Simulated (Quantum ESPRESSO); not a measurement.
The system is SbAs.

```
Sb As
1.0
     2.03271    1.17359    3.71659
    -2.03271    1.17359    3.71659
     0.00000   -2.34718    3.71659
Sb As
1 1
Cartesian
  0.0000 0.0000 8.5954
  0.0000 0.0000 2.5544
```

The cell is a database's computed one.

Base run:

```yaml
Program: Quantum ESPRESSO 7.5
Functional: LDA
Potentials_or_basis: GBRV 1.5 LDA
Cutoff: 612 eV
Density_cutoff: 4898 eV
k_mesh: 8 × 8 × 8
Occupations: fermi-dirac, width 0.05 eV
Spin: no spin polarisation
```

Its results: band gap on the k mesh none (metal or under the smearing width); pressure -3.0 GPa; largest force 0.033 eV/Å.

**Question.** The run is repeated on the same cell with these changes: functional from LDA to PBEsol; potentials or basis from GBRV 1.5 LDA to GBRV 1.5 PBEsol. What comes out?

**Answer.** Band gap on the k mesh none (metal or under the smearing width); pressure -1.7 GPa; largest force 0.128 eV/Å.

Caveats: spin-orbit coupling is left out, which moves the levels of the heavy elements.

Wall times with 2 atoms in the input: LDA band structure, 44 s; PBEsol band structure, 44 s. They ran on 2 MPI ranks of Arm Neoverse V2. Each time covers all that its run computed. The hosts were shared, so the times are rough.
